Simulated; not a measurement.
# SrAuSi3 (SrSi3Au-type): a single-point run

The task is a single-point run on SrAuSi3 (SrSi3Au-type). The structure is shown as the input types it.

Program: an electronic-structure code. Level of theory: DFT PBE, scalar-relativistic, plane waves, PAW. These are calculated values, not measurements.

### Step 1. The system as given

Symmetry: I4mm, No. 107, tetragonal system. The conventional cell has a = 4.434 Å, b = 4.434 Å, c = 10.029 Å, α = 90.00°, β = 90.00°, γ = 90.00°. Au (site symmetry 4mm) is surrounded by 5 Si at 2.53 to 2.54 Å. Around Si (site symmetry 4mm) lie 1 Au at 2.53 Å and 4 Si at 2.54 Å and 4 Sr at 3.36 Å. Si (site symmetry 2mm) has 6 Si at 2.54 to 3.13 Å and 2 Au at 2.54 Å and 4 Sr at 3.29 to 3.40 Å in its first shell of neighbours. Sr (site symmetry 4mm) has 13 Si at 3.29 to 3.82 Å and 5 Au at 3.41 to 3.68 Å in its first shell of neighbours.

Coordinates:

```
CELL_PARAMETERS angstrom
-2.21676 2.21676 5.01448
2.21676 -2.21676 5.01448
2.21676 2.21676 -5.01448
ATOMIC_POSITIONS crystal
Au 0.63193 0.63193 0.00000
Si 0.37958 0.37958 0.00000
Si 0.25611 0.75611 0.50000
Si 0.75611 0.25611 0.50000
Sr 0.99877 0.99877 0.00000
```

### Step 2. Input and run

The input, input.yaml:

```yaml
crystal:
  lattice:
    - [-2.2167585492, 2.2167585492, 5.0144809745]
    - [2.2167585492, -2.2167585492, 5.0144809745]
    - [2.2167585492, 2.2167585492, -5.0144809745]
  atoms:
    - { symbol: Au, position: [0.631928631, 0.631928631, 0.0] }
    - { symbol: Si, position: [0.3795831917, 0.3795831917, 0.0] }
    - { symbol: Si, position: [0.256108991, 0.756108991, 0.5] }
    - { symbol: Si, position: [0.756108991, 0.256108991, 0.5] }
    - { symbol: Sr, position: [0.9987712053, 0.9987712053, 0.0] }
basis:
  ecutwfc: 420
  ecutrho_ratio: 4
kpoints:
  mp_grid: { grid: [1, 1, 1] }
hamiltonian:
  xc: pbe
scf:
  occupations: { method: gaussian, width: 0.05 }
  max_iter: 50
output:
  forces: true
  stress: true
```

On the command line:

```console
dft run input.yaml --threads 4 --pin off --max-ram 7168MiB --backend cpu --events-out ev --progress --plain --runs-dir out
```

Q: Will this input give a usable result? If not, why, and what should change?

This run ends as converged. It gives a largest force of 2.8 eV/Å, which is large; a structure far from rest gives such values too, whatever the setting.

The suspect setting: kpoints.mp_grid.grid is [1, 1, 1]. The zone is sampled at a single point, which suits only large cells or molecules.

Run again and compare: set kpoints.mp_grid.grid to [10, 10, 10].

Run times: of two timed runs behind this (inputs of 5 atoms), the shorter needed 0.41 s of wall time and the longer 48 s, on 4 threads of Arm Neoverse V2. Of these: PBE single point, 48 s. The hosts were shared, so the times are rough. The program was a development build.
